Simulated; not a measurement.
## SnS, space group Cmcm: a comparison of functionals at one structure, step by step

Computed with the DFT code, driven from Python.

Run as a notebook:

**Cell 1**
```python
import dft
from tabulate import tabulate
```

**Cell 2**
```python
cell = (
    dft.Lattice.from_parameters(4.148, 11.48, 4.177, alpha=90, beta=90, gamma=90)
    .space_group(63, hermann_mauguin='Cmcm')
    .atom('Sn', (0.5, 0.62, 0.25))
    .atom('S', (0.5, 0.849, 0.25))
    .primitive()
)
```

**Cell 3**
```python
len(cell.resolved().sites)
```
Output:
```text
4
```

**Cell 4**
```python
setup = (
    cell.calculation()
    .pseudopotentials('paw')
    .basis(510)
    .kpoints(6, 6, 6)
    .occupations('fixed')
    .scf(tolerance=1e-10)
    .stress()
    .band_table()
)
```

**Cell 5**
```python
rows = []
for value in ['pbesol', 'blyp', 'lda']:
    data = setup.functional(value).run().report
    rows.append((value, data['free_energy_ev'] / len(data['lattice']['sites']), data['n_iterations'], sum(data['stress_gpa'][i][i] for i in range(3)) / 3, data['gap_by_band_count_ev'], data['n_kpoints']))
```

**Cell 6**
```python
print(tabulate(rows, headers=['functional', 'F/atom (eV)', 'iterations', 'P (GPa)', 'gap by band count (eV)', 'k-points'], floatfmt='.4f', tablefmt='simple'))
```
Output:
```text
functional      F/atom (eV)    iterations    P (GPa)    gap by band count (eV)    k-points
------------  -------------  ------------  ---------  ------------------------  ----------
pbesol           -3417.7822             9    -4.3028                    0.6051          52
blyp             -3474.0124             9     2.7998                    0.7587          52
lda              -3374.9531             9    -5.7444                    0.5837          52
```

From lowest to highest: LDA (-5.7 GPa), PBEsol (-4.3 GPa) and BLYP (2.8 GPa). At a fixed cell a lower pressure usually means a smaller equilibrium volume, so LDA prefers the smallest cell and BLYP the largest. Gaps by band count in the reports: PBEsol 0.61 eV, BLYP 0.76 eV and LDA 0.58 eV (Kohn-Sham values on this mesh, as a rule under measured gaps).

What to keep in mind:
- Semilocal gaps usually lie well under measured ones.
- Of the deposited cell: it was measured well above room temperature.
- This is a high-temperature or high-pressure form, not the ambient phase.
- Pressure is positive in compression.
- The starting cell is as deposited in a crystallographic database; the results hold for this polymorph, which needn't be the stable one.
- Levels are Kohn-Sham eigenvalues on this mesh, without spin-orbit coupling.
- Total energies of different functionals can't be compared; pressures, moments and gaps at this one structure can.
- Timing: 36 s on 1 thread of Intel(R) Xeon(R) Processor @ 2.30GHz, on a shared host, peak memory 0.63 GiB.
